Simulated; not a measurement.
# How much do the gradients of RbMgPO4 depend on the method?

Cell: a Materials Project structure (computed, not necessarily an observed phase), atoms as given.

Space group Pna2_1 (No. 33); a = 8.7970, b = 9.2949, c = 5.3862 Å.

| site | Wyckoff | site symmetry | x | y | z |
| --- | --- | --- | --- | --- | --- |
| Rb | 4a | 1 | 0.4961 | 0.2153 | 0.2286 |
| Mg | 4a | 1 | 0.3179 | 0.5841 | 0.2474 |
| P | 4a | 1 | 0.7069 | 0.5803 | 0.2465 |
| O13 | 4a | 1 | 0.7689 | 0.5511 | 0.9842 |
| O15 | 4a | 1 | 0.5337 | 0.5834 | 0.2382 |
| O17 | 4a | 1 | 0.7651 | 0.7245 | 0.3453 |
| O19 | 4a | 1 | 0.2606 | 0.0400 | 0.4219 |

One atom of each set is listed.

First run. Method: Kohn–Sham DFT, PBE, plane waves and PAW, scalar-relativistic, 420 eV cutoff, Γ-centred 3×3×5 k-points, Fermi–Dirac smearing 0.02 eV.

```csv
site,V_zz (10²¹ V/m²),η
Rb,3.90,0.68
Mg,0.40,0.42
P,0.27,0.65
O13,8.23,0.12
O15,8.65,0.02
O17,8.52,0.11
O19,8.26,0.10
```

Second run. The same atoms and settings, except that the functional is r2SCAN and the cutoff is 500 eV.

Question: Given the first result, estimate the second.

Answer: 

```json
{"site": "Rb", "V_zz": "4.13", "η": "0.67", "change of V_zz": "+0.23"}
{"site": "Mg", "V_zz": "0.39", "η": "0.44", "change of V_zz": "-0.01"}
{"site": "P", "V_zz": "0.25", "η": "0.88", "change of V_zz": "-0.02"}
{"site": "O13", "V_zz": "8.32", "η": "0.09", "change of V_zz": "+0.09"}
{"site": "O15", "V_zz": "8.71", "η": "0.03", "change of V_zz": "+0.06"}
{"site": "O17", "V_zz": "8.60", "η": "0.11", "change of V_zz": "+0.08"}
{"site": "O19", "V_zz": "8.38", "η": "0.07", "change of V_zz": "+0.12"}
```

The largest change of V_zz is on Rb, from 3.90 to 4.13. In per cent, |V_zz| changes by +6 on Rb, +1 on O (all sites that start above 0.5). Where |V_zz| stays above 0.1, η moves most on P, from 0.65 to 0.88.

Without spin–orbit coupling (the program notes it for Rb) the gradients can shift by some per cent, and by up to a factor of two, as the program warns.
For the first run: At this cell the principal stresses reach 5 GPa in size with PBE, which can matter for small gradients. The largest force is 0.8 eV/Å, so the atoms aren't at the calculated equilibrium and relaxing them would move these values.
For the second run: The largest force is 0.3 eV/Å, so the atoms aren't at the calculated equilibrium and relaxing them would move these values.

Time and hardware: of two timed runs behind this (inputs of 28 atoms), the shorter took 70 s of wall time and the longer 2.2 min, on one thread of AMD EPYC 9R14 (Zen 4). Launch command: `dft run input.yaml --threads 1 --pin off --max-ram 2560MiB --backend cpu --events-out ev --progress --plain --runs-dir out`. The hosts were shared with other jobs. The program was a development build.
